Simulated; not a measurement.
# MgPd3: tests of the settings

One table from this session's results is given with a row withheld; the runs are named, their logs left out.

Computed with an electronic-structure code (DFT PBE, scalar-relativistic, plane waves, PAW, unless a step's input says otherwise).

1 further run of the same task is left out (it didn't finish).

## Starting point

It takes space group I4/mmm (No. 139, tetragonal). Conventional cell: a = 3.976 Å, b = 3.976 Å, c = 7.736 Å, α = 90.00°, β = 90.00°, γ = 90.00°. Mg (site symmetry 4/mmm) has 12 Pd at 2.77 to 2.81 Å as nearest neighbours. Pd (site symmetry 4/mmm) is surrounded by 8 Pd at 2.77 Å and 4 Mg at 2.81 Å. Pd (site symmetry -4m2) has 4 Mg at 2.77 Å and 8 Pd at 2.77 to 2.81 Å as nearest neighbours.

Structure file:

```cif
data_structure
_symmetry_space_group_name_H-M 'I4/mmm'
_symmetry_Int_Tables_number 139
_cell_length_a 3.9762
_cell_length_b 3.9762
_cell_length_c 7.7363
_cell_angle_alpha 90.000
_cell_angle_beta 90.000
_cell_angle_gamma 90.000
_cell_volume 122.31
loop_
_atom_site_label
_atom_site_type_symbol
_atom_site_symmetry_multiplicity
_atom_site_Wyckoff_symbol
_atom_site_fract_x
_atom_site_fract_y
_atom_site_fract_z
_atom_site_occupancy
Mg1 Mg 2 a 0.00000 0.00000 0.00000 1
Pd1 Pd 2 b 0.50000 0.50000 0.00000 1
Pd2 Pd 4 d 0.00000 0.50000 0.25000 1
```

Source of the structure: the Materials Project (structure only). It is taken as it stands there.

## The base input

Input file input.yaml:

```yaml
crystal:
  lattice:
    - [-1.98811675, 1.98811675, 3.8681356]
    - [1.98811675, -1.98811675, 3.8681356]
    - [1.98811675, 1.98811675, -3.8681356]
  atoms:
    - { symbol: Mg, position: [0.0, 0.0, 0.0] }
    - { symbol: Pd, position: [0.5, 0.5, 0.0] }
    - { symbol: Pd, position: [0.75, 0.25, 0.5] }
    - { symbol: Pd, position: [0.25, 0.75, 0.5] }
basis:
  ecutwfc: 420
kpoints:
  mp_grid: { grid: [14, 14, 14] }
hamiltonian:
  xc: pbe
scf:
  occupations: { method: gaussian, width: 0.1 }
output:
  forces: true
  stress: true
  eigenvalues: true
  populations: true
```

Its results, from an earlier run: -5711.0561 eV/atom at zero smearing, pressure 3.56 GPa, largest force 0.000 eV/Å, no gap on the mesh, in 7 SCF cycles and 17 s.

The first run:

Input file input.yaml:

```yaml
crystal:
  lattice:
    - [-1.98811675, 1.98811675, 3.8681356]
    - [1.98811675, -1.98811675, 3.8681356]
    - [1.98811675, 1.98811675, -3.8681356]
  atoms:
    - { symbol: Mg, position: [0.0, 0.0, 0.0] }
    - { symbol: Pd, position: [0.5, 0.5, 0.0] }
    - { symbol: Pd, position: [0.75, 0.25, 0.5] }
    - { symbol: Pd, position: [0.25, 0.75, 0.5] }
basis:
  ecutwfc: 200
kpoints:
  mp_grid: { grid: [14, 14, 14] }
hamiltonian:
  xc: pbe
scf:
  occupations: { method: gaussian, width: 0.1 }
output:
  forces: true
  stress: true
  eigenvalues: true
```

Among the steps run: Plane-wave cutoff set to 200 eV; Plane-wave cutoff: 250 eV; Plane-wave cutoff: 300 eV; Plane-wave cutoff set to 350 eV; Plane-wave cutoff set to 500 eV; Plane-wave cutoff set to 600 eV.

One table of the session follows, with a row left open; its other results are not shown here.

It belongs to the step «What the plane-wave cutoff changes». 

| cutoff (eV) | ΔE (meV/atom) | pressure (GPa) |
| --- | --- | --- |
| 200 | 9448 | 5.16 |
| 250 | 1387 | 5.34 |
| 300 | 148 | 3.41 |
| 350 | 9.92 | 3.53 |
| 420 | 2.03 | 3.56 |
| 500 | ? | ? |
| 600 | 0.00 | 3.54 |

**Question.** Estimate the row for cutoff (eV) = 500.

Worked estimate for «ΔE (meV/atom)». A straight line through the neighbours (420, 2.03) and (600, 0.00) gives 2.03 + (0.00 − 2.03) × (500 − 420) / (600 − 420) = 1.13; a parabola fitted to 3 rows on both sides gives -2.12.

The run gave: ΔE (meV/atom): 0.35; pressure (GPa): 3.55. In «ΔE (meV/atom)» the line misses by +0.78 and the parabola by -2.47. Between these rows the values bend or scatter more than so simple an estimate can follow.

Limits of these values: The settings are coarse, so take the values as rough. Warnings in the runs' records: cutoff below recommended.

Cost: 7 of the runs behind this (PBE single point; inputs of 4 atoms) needed 6.5 to 21 s of wall time each (median 10 s), on 2 threads (processor not recorded). The program was a development build.
